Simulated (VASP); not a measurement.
Runs of VASP 6.6.1 on PtS. Symmetry: P4_2/mmc, No. 131, tetragonal system. Conventional cell: a = 3.474 Å, b = 3.474 Å, c = 6.068 Å, α = 90.00°, β = 90.00°, γ = 90.00°. Around Pt (site symmetry mmm) lie 4 S at 2.31 Å. S (site symmetry -4m2) has 4 Pt at 2.31 Å as nearest neighbours. The cell comes from a database or a generator and needn't be the stable form of this composition.

| level | potentials or basis | k mesh | cutoff (eV) | smearing | gap on the mesh (eV) | pressure (GPa) |
| --- | --- | --- | --- | --- | --- | --- |
| PBEsol | VASP PAW PBE potentials, release 64 (Pt, S) | 10 × 10 × 6 | 700 | gaussian 0.02 eV | 0.46 | 0.0 |
| PBEsol | VASP PAW PBE potentials, release 64 (Pt, S) | 10 × 10 × 6 | 520 | gaussian 0.5 eV | (b) | 0.2 |
| PBEsol | VASP PAW PBE potentials, release 64 (Pt, S) | 16 × 16 × 10 | 520 | gaussian 0.02 eV | 0.46 | (a) |
| PBEsol | VASP PAW PBE potentials, release 64 (Pt, S_h) | 10 × 10 × 6 | 900 | gaussian 0.02 eV | 0.46 | 0.1 |
| r2SCAN | VASP PAW PBE potentials, release 64 (Pt, S) | 10 × 10 × 6 | 520 | gaussian 0.02 eV | 0.79 | 3.2 |

Alike in all rows: task single point; no spin polarisation; cell as given.

Estimate the missing entries.

(a) -0.1; (b) 0.48.

Caveats: the PAW data sets were made with another functional, which shifts forces and pressure a little; spin-orbit coupling is left out, which moves the levels of the heavy elements.

A k mesh can miss the band edges, and the runs leave out spin-orbit coupling on Pt.

Wall-clock times with 4 atoms in the input: PBEsol single point (4 runs), 2 to 5.8 min each; r2SCAN single point, 8.6 min. They ran on one MPI rank of Intel Xeon Platinum 8259CL (Skylake/Cascade Lake). Launch command: `mpirun -np 1 vasp_std > vasp.out`. Each time covers all that its run computed. The hosts were shared with other jobs.
